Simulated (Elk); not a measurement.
## Eigenvalues along a path: LaP, speed of light × 0.8

```
La P
1.0
     0.00000    3.01250    3.01250
     3.01250    0.00000    3.01250
     3.01250    3.01250    0.00000
La P
1 1
Direct
  0.00000 0.00000 0.00000
  0.50000 0.50000 0.50000
```

The cell is entry 1538844 of the Crystallography Open Database, unrelaxed.

All numbers are LDA results (scalar-relativistic) from Elk 11.2.3 (with local patches), with a Γ-centred 9×9×9 k mesh, Fermi–Dirac smearing of 0.054 eV, R·Kmax = 7.5, lmax = 8, sphere radii La 3.02, P 2.37 bohr, no spin polarisation. Methods: all-electron APW+lo with Dirac cores.

This run: speed of light scaled by 0.8.

The speed of light is scaled for the sake of the experiment; factors under 1 make relativity stronger than in nature.

Spin–orbit coupling is left out of the bands (the Dirac cores keep it), which matters for the heavy atoms. Elk's basis wasn't converged run by run.

Path points, in fractions of the reciprocal vectors: Γ (0.000, 0.000, 0.000), X (0.500, 0.000, 0.500), U (0.625, 0.250, 0.625), K (0.375, 0.375, 0.750), L (0.500, 0.500, 0.500), W (0.500, 0.250, 0.750). The distance column jumps between branches of the path. Levels in eV from the Fermi level; bands 2 to 19, counted from the lowest band of the run. The gap is zero.

```
# k(1/Å) point b2 b3 b4 b5 b6 b7 b8 b9 b10 b11 b12 b13 b14 b15 b16 b17 b18 b19
0.000 Γ -15.68 -15.68 -15.68 -9.39 0.14 0.14 0.14 1.71 1.71 1.71 2.64 2.64 3.53 3.68 4.36 4.36 4.36 4.98
0.149 - -15.72 -15.69 -15.69 -9.30 -0.45 0.03 0.03 1.54 1.96 1.96 2.68 2.97 3.64 4.03 4.35 4.36 4.36 4.99
0.298 - -15.81 -15.72 -15.72 -9.07 -1.37 -0.15 -0.15 1.15 2.54 2.54 2.80 3.27 3.84 4.34 4.39 4.39 4.54 5.04
0.447 - -15.93 -15.76 -15.76 -8.82 -1.99 -0.26 -0.26 0.72 2.99 3.20 3.20 3.50 4.02 4.32 4.45 4.45 4.77 5.16
0.596 - -16.03 -15.80 -15.80 -8.70 -2.14 -0.28 -0.28 0.34 3.22 3.70 3.71 3.71 4.14 4.28 4.53 4.53 5.01 5.38
0.745 - -16.11 -15.84 -15.84 -8.74 -1.82 -0.24 -0.24 0.05 3.47 3.86 3.98 3.98 4.21 4.21 4.61 4.61 5.28 5.62
0.894 - -16.15 -15.86 -15.86 -8.84 -1.31 -0.18 -0.18 -0.14 3.72 3.95 4.09 4.09 4.10 4.25 4.68 4.68 5.41 5.68
1.043 X -16.16 -15.87 -15.87 -8.89 -1.05 -0.20 -0.16 -0.16 3.89 3.98 3.99 4.13 4.13 4.27 4.70 4.70 5.28 5.67
1.166 - -16.15 -15.90 -15.87 -8.84 -1.06 -0.66 -0.29 0.25 3.96 3.97 3.98 4.11 4.15 4.27 4.66 4.84 5.53 5.61
1.289 - -16.13 -15.96 -15.85 -8.70 -1.21 -1.09 -0.61 0.75 3.87 3.89 4.06 4.07 4.21 4.27 4.63 5.36 5.44 5.54
1.412 U -16.08 -16.04 -15.83 -8.52 -1.78 -1.13 -0.97 1.38 3.70 3.76 4.01 4.11 4.26 4.27 4.61 5.21 5.43 5.71
2.050 K -16.08 -16.04 -15.83 -8.52 -1.78 -1.13 -0.97 1.38 3.70 3.76 4.01 4.11 4.26 4.27 4.61 5.21 5.43 5.71
2.188 - -16.11 -16.02 -15.79 -8.32 -2.32 -1.31 -1.15 2.24 3.42 3.53 3.91 4.14 4.27 4.28 4.62 4.94 5.31 5.45
2.327 - -16.16 -15.95 -15.76 -8.20 -2.64 -1.51 -1.12 3.06 3.13 3.21 3.77 4.16 4.26 4.30 4.67 4.72 5.21 5.22
2.465 - -16.14 -15.88 -15.73 -8.26 -2.65 -1.54 -1.01 2.68 2.83 3.56 3.67 4.15 4.22 4.31 4.58 4.65 5.10 5.16
2.603 - -16.07 -15.81 -15.71 -8.47 -2.33 -1.40 -0.81 2.33 2.47 3.36 3.52 4.09 4.15 4.33 4.48 4.49 4.97 5.11
2.741 - -15.96 -15.76 -15.69 -8.78 -1.75 -1.08 -0.54 2.04 2.15 2.95 3.15 3.93 4.02 4.35 4.40 4.42 4.78 5.06
2.880 - -15.83 -15.72 -15.69 -9.08 -1.01 -0.62 -0.23 1.84 1.91 2.35 2.94 3.55 3.83 4.35 4.37 4.39 4.51 5.02
3.018 - -15.72 -15.69 -15.69 -9.31 -0.26 -0.12 0.03 1.74 1.76 1.91 2.75 2.96 3.62 3.97 4.36 4.36 4.36 4.99
3.156 Γ -15.68 -15.68 -15.68 -9.39 0.14 0.14 0.14 1.71 1.71 1.71 2.64 2.64 3.53 3.68 4.36 4.36 4.36 4.98
3.307 - -15.73 -15.69 -15.69 -9.29 -0.27 -0.11 -0.11 1.78 1.83 1.83 2.91 2.91 3.64 4.00 4.36 4.36 4.36 5.03
3.457 - -15.87 -15.70 -15.70 -9.03 -1.09 -0.58 -0.58 1.86 2.14 2.14 3.46 3.46 3.87 4.36 4.38 4.38 4.58 5.34
3.608 - -16.03 -15.71 -15.71 -8.65 -1.93 -1.05 -1.05 2.04 2.59 2.59 3.87 3.87 4.08 4.36 4.41 4.41 4.81 6.00
3.758 - -16.19 -15.72 -15.72 -8.25 -2.65 -1.41 -1.41 2.37 3.11 3.11 4.06 4.06 4.20 4.37 4.46 4.46 4.87 6.45
3.909 - -16.30 -15.73 -15.73 -7.94 -3.14 -1.64 -1.64 2.81 3.56 3.56 4.14 4.14 4.27 4.37 4.54 4.54 4.84 6.15
4.059 L -16.34 -15.74 -15.74 -7.82 -3.33 -1.72 -1.72 3.05 3.73 3.73 4.16 4.16 4.29 4.37 4.60 4.60 4.78 5.91
4.182 - -16.32 -15.76 -15.74 -7.87 -3.24 -1.68 -1.67 3.00 3.62 3.72 4.13 4.15 4.28 4.34 4.63 4.66 4.80 6.07
4.305 - -16.28 -15.81 -15.76 -8.00 -2.99 -1.57 -1.54 2.84 3.32 3.74 4.07 4.14 4.28 4.31 4.67 4.70 4.93 6.41
4.428 - -16.22 -15.88 -15.79 -8.17 -2.64 -1.41 -1.37 2.67 2.97 3.82 4.02 4.13 4.27 4.28 4.70 4.71 5.15 6.49
4.551 - -16.15 -15.95 -15.83 -8.33 -2.25 -1.24 -1.23 2.56 2.68 3.93 4.00 4.11 4.25 4.27 4.71 4.76 5.36 6.16
4.674 - -16.07 -16.00 -15.89 -8.45 -1.94 -1.14 -1.14 2.52 2.54 4.01 4.01 4.09 4.20 4.26 4.76 4.81 5.36 5.68
4.797 W -16.02 -16.02 -15.92 -8.49 -1.81 -1.11 -1.11 2.51 2.51 4.05 4.05 4.07 4.14 4.26 4.84 4.84 5.10 5.69
4.927 - -16.08 -15.97 -15.92 -8.55 -1.60 -1.12 -1.04 1.74 3.21 4.03 4.06 4.08 4.14 4.26 4.76 5.01 5.03 5.69
5.058 - -16.12 -15.92 -15.90 -8.70 -1.09 -1.08 -0.87 1.00 3.69 4.00 4.05 4.11 4.14 4.27 4.72 4.89 5.28 5.68
5.188 - -16.15 -15.89 -15.88 -8.83 -1.06 -0.58 -0.46 0.35 3.92 3.98 3.99 4.12 4.13 4.27 4.70 4.76 5.56 5.60
5.318 X -16.16 -15.87 -15.87 -8.89 -1.05 -0.20 -0.16 -0.16 3.89 3.98 3.99 4.13 4.13 4.27 4.70 4.70 5.28 5.67
```

The Elk run behind this (2 atoms in its input) took 19 s on one thread of Arm Neoverse V1. The command was `OMP_NUM_THREADS=1 elk`. The host was shared with other jobs, which can slow a run.
